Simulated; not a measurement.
**SrCoO3, settings compared**

The command:

```bash
dft run input.yaml --threads 1 --pin off --max-ram 2560MiB --backend cpu --events-out ev --progress --plain --runs-dir out
```

Input:

```yaml
crystal:
  lattice:
    - [3.89131527, 0.0, 0.0]
    - [0.0, 3.89131527, 0.0]
    - [0.0, 0.0, 3.89131527]
  atoms:
    - { symbol: Sr, position: [0.0, 0.0, 0.0] }
    - { symbol: Co, position: [0.5, 0.5, 0.5] }
    - { symbol: O, position: [0.5, 0.5, 0.0] }
    - { symbol: O, position: [0.0, 0.5, 0.5] }
    - { symbol: O, position: [0.5, 0.0, 0.5] }
  symmetry: { tolerance: 0.0003 }
kpoints:
  mp_grid: { grid: [5, 5, 5], shift: [0, 0, 0] }
magnetization:
  spin_polarized: false
scf:
  occupations: { method: fermi_dirac }
hamiltonian:
  pseudopotentials: { kind: paw }
  xc: lda
basis:
  ecutwfc: 420
output:
  forces: true
  stress: true
  eigenvalues: true
  write_density: true
  write_potential: true
  elf: true
  volumetric_format: npy
```

Origin of the cell: a database entry, scaled a little.

The smearing width isn't typed, so it takes its default of 0.1 eV.

Output of this run (shortened):

```
Pseudopotentials: kind: paw
Pseudopotential: Sr, paw, valence charge 10, recommended cutoff 420 eV (normal), Sr.paw
Pseudopotential: Co, paw, valence charge 17, recommended cutoff 420 eV (normal), Co.paw
Pseudopotential: O, paw, valence charge 6, recommended cutoff 420 eV (normal), O.paw
Functional definition: SPW92
  exchange = slater_x
  correlation = pw_c
Crystal: 5 atoms, lattice volume = 58.924 Å³
Basis set: ecut = 420 eV, 1189 PW (Γ)
Bands: 28, of which v1, the nominal top of the filled ones, is band 23 counted from 1 (22 counted from 0)
Symmetry: 48 space group operations
Space group: Pm-3m (ITA 221), of the structure as read, at distance tolerance 1.2e-3 Å
k-points: 10 of 125
[… 8 lines left out …]
Initial density: superposition of atomic densities (neutral atoms: chi_scale 0, normalization atom), corrected by the library's trained network
Functional: x = slater, c = lda
SCF iter   1: F=—  HF=-10173.855364 eV  Δρ=3.66e-2  dr2=7.47e-1
SCF iter   2: F=—  HF=-10173.804381 eV  Δρ=2.08e-2  dr2=2.48e-1
SCF iter   3: F=—  HF=-10173.784969 eV  Δρ=2.22e-3  dr2=2.52e-3  defer=1
SCF iter   4: F=—  HF=-10173.784705 eV  Δρ=8.69e-4  dr2=4.24e-4  defer=1
SCF iter   5: F=—  HF=-10173.784683 eV  Δρ=1.32e-4  dr2=3.60e-6  defer=1
SCF iter   6: F=—  HF=-10173.784715 eV  Δρ=2.99e-5  dr2=2.27e-7  defer=1
SCF iter   7: F=-10173.784715 eV  HF=-10173.784715 eV  Δρ=6.90e-6  dr2=2.72e-8
SCF 1 converged in 7 iterations: F = -10173.784715 eV  dr2 = 2.72e-8
SCF converged after 7 iterations
Free energy (F): -10173.784715 eV
Harris-Foulkes:  -10173.784715 eV  (|F-HF|=7.58e-9)
Internal energy: -10173.485524 eV  (E = F + TS)
E sigma→0 (E₀):  -10173.635119 eV
Entropy (-TS):   -0.299192 eV (-59.838 meV/atom)
Fermi energy:    9.207028 eV
--- Per-component energies (eV) ---
  E_band       = -435.998175
  E_kinetic    = 1207.781916
  E_local      = -5462.427788  (includes V_loc(G=0)·N_el)
  E_nonlocal   = 809.357520
  E_hartree    = 2138.631698
  E_xc         = -543.883622
  E_vxc        = -642.417721  (∫ρ·V_xc dr)
  E_paw        = -4480.960719  (= ΣΔE_a)
  E_vpaw       = -625.557957  (= ΣTr[D̂ρ^β])
  E_aug_tail   = 0.007489  (compensation charges beyond the density's cutoff)
  E_ewald      = -3842.995169
  E_core_change = 1.003150  (= ΣΔE_core)
  E_smearing   = -0.299192  (= −TS)
  Σ components = -10173.784715   (vs F -10173.784715, Δ=0.00e0)
--- Forces (eV/Å), atoms counted from 1 ---
  atom   1  Sr     0.000000     0.000000     0.000000
  atom   2  Co     0.000000     0.000000     0.000000
  atom   3  O      0.000000     0.000000     0.000000
  atom   4  O      0.000000     0.000000    -0.000000
  atom   5  O      0.000000    -0.000000     0.000000
  max |Σ_I F_I| component: 0.0 eV/Å
--- Stress (GPa, compression-positive) ---
      -19.828788      -0.000000       0.000000
       -0.000000     -19.828788       0.000000
        0.000000       0.000000     -19.828788
  P = ⅓ Tr σ = -19.8288 GPa (-198.288 kbar)
```

The same input was run again with these changes:

1. `scf.mixing.algorithm` default → anderson; `scf.mixing.beta` default → 0.9
2. `hamiltonian.xc` lda → pbe
3. `scf.initial_density.chi_scale` default → 0.1; `accuracy` default → high; `basis.ecutwfc` 420 → "22.0 Ry"
4. `scf.lower_state_search` default → "off"; `basis.xc_grid` default → 4; `scf.convergence.dr2_threshold` default → 1.0e-08

```csv
run,end,SCF iterations,P (GPa),max force component (eV/Å),moment (μB),ΔE(σ→0) (meV/atom)
base,converged,7,-19.83,0.000,–,0
1,converged,11,-19.83,0.000,–,0.00
2,converged,7,-8.03,0.000,–,–
3,converged,12,-20.82,0.000,–,463.84
4,converged,8,-19.83,0.000,–,0.00
```

Energies are compared only where functional, datasets, charge and starting cell are the same.

Not properties of the system: run 3 (too coarse or loose: `basis.ecutwfc` = "22.0 Ry").

Caveats of the base run: no spin polarisation, so a magnetic state may lie lower; the k mesh is coarse if the cell is a metal.

Run 3: the cutoff lies below the datasets' advice.

Time of the base run: 1.8 s on 1 thread of Arm Neoverse V1, on a shared host, peak memory 0.3 GiB, from the program's own first density.
